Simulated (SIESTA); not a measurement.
Ni3Sn4:

```xyz
7
Lattice="6.1070 -2.0300 0.0000 6.1070 2.0300 0.0000 -1.3508 0.0000 5.0412" Properties=species:S:1:pos:R:3 pbc="T T T"
Sn    6.5555    0.0000    1.5809
Sn    4.3077    0.0000    3.4603
Sn    9.8621    0.0000    0.9462
Sn    1.0011    0.0000    4.0949
Ni    8.6960    0.0000    3.3428
Ni    2.1673    0.0000    1.6984
Ni    0.0000    0.0000    0.0000
```

```yaml
Program: SIESTA 5.4.2
Task: single point
Functional: PBEsol
Potentials_or_basis: PseudoDojo 0.4 standard (PBEsol files)
Basis: DZP (energy shift 0.003 Ry; two zetas on semicore shells)
Grid_cutoff: 800 Ry
Energy_shift: 0.003 Ry
k_mesh: 7 × 7 × 5
Occupations: fermi-dirac, width 0.05 eV
Spin: collinear spin, ferromagnetic start
Starting_moments: "[0.0, 0.0, 0.0, 0.0, 1.0, 1.0, 1.0] μB"
```

On this cell: pressure -2.0 GPa; largest force 0.095 eV/Å; net moment 0.00 μB per cell; band gap on the k mesh none (metal or under the smearing width).

The same run follows on a disturbed copy (atoms moved at random, drawn with an rms of 0.05 Å):

```
CELL_PARAMETERS angstrom
6.10700 -2.03000 0.00000
6.10700 2.03000 0.00000
-1.35078 0.00000 5.04117
ATOMIC_POSITIONS crystal
Sn 0.56660 0.57997 0.31892
Sn 0.42719 0.42361 0.68573
Sn 0.82604 0.83549 0.18424
Sn 0.16692 0.17083 0.80239
Ni 0.78763 0.77863 0.66199
Ni 0.21404 0.21347 0.33260
Ni 0.00701 0.00472 0.00146
```

Question: What does the disturbed cell give?

Answer: The energy (extrapolated to zero smearing) moves by +5.8 meV/atom; pressure -1.9 GPa; largest force 0.562 eV/Å; net moment 0.00 μB per cell; band gap on the k mesh none (metal or under the smearing width).

Forces on the atoms (eV/Å):
```
Sn  -0.037 -0.222 -0.288
Sn   0.088  0.007  0.135
Sn  -0.133 -0.071  0.035
Sn   0.267 -0.028  0.212
Ni   0.129  0.105 -0.042
Ni   0.238  0.099 -0.044
Ni  -0.551  0.111 -0.007
```

Stress tensor (GPa, compression positive):
```
-1.58  0.15 -0.95
 0.15 -2.14 -0.18
-0.95 -0.18 -1.84
```

Caveats: short orbitals over semicore shells can move pressures by several GPa; the basis of atomic orbitals isn't converged, which shifts pressures, moduli and gaps.

Timing: of two timed runs behind this (PBEsol single point; inputs of 7 atoms), the shorter took 15 min of wall time and the longer 16 min, on one thread of Intel Xeon 6975P-C (Granite Rapids). Launch command: `siesta Ni3Sn4.fdf > Ni3Sn4.out 2>&1`. The hosts were shared with other jobs.
